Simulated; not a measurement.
# CdAg: one input, then a changed one

The cell is the one relaxed in the Materials Project (mp-2642), not relaxed further here; entries there can be hypothetical. The listed cell was then made from it by scaling, straining or moving an atom.

First run: DFT, r2SCAN, PAW with the program's default frozen-core files, scalar-relativistic.

Command: `dft run input.yaml --threads 1 --pin off --max-ram 2048MiB --backend cpu --events-out ev --progress --plain --runs-dir out` The run took about 13 s on 1 thread of a shared machine.

```yaml
crystal:
  lattice:
    - [3.3527165, -0.0251453738, 0.0]
    - [-0.0251453738, 3.3527165, 0.0]
    - [0.0, 0.0, 3.3527165]
  atoms:
    - { symbol: Cd, position: [0.5, 0.5, 0.5] }
    - { symbol: Ag, position: [0.0, 0.0, 0.0] }
kpoints:
  mp_grid: { grid: [11, 11, 11] }
scf:
  occupations: { method: fermi_dirac, width: 0.05 }
hamiltonian:
  xc: r2scan
  pseudopotentials: { kind: paw }
output:
  forces: true
  stress: true
  eigenvalues: true
  efg: { contact_densities: true }
```

Result: converged; pressure -0.68 GPa; 7 SCF iterations.

The input is then changed:

```diff
@@ -19,3 +19,5 @@
   eigenvalues: true
   efg: { contact_densities: true }
+basis:
+  ecutwfc: "44.1 Ry"
```

**Question.** Predict the outcome of the changed run.

**Answer.** It converged; energy at zero smearing -1.8 meV/atom from the first run; pressure -0.69 GPa; 7 SCF iterations.
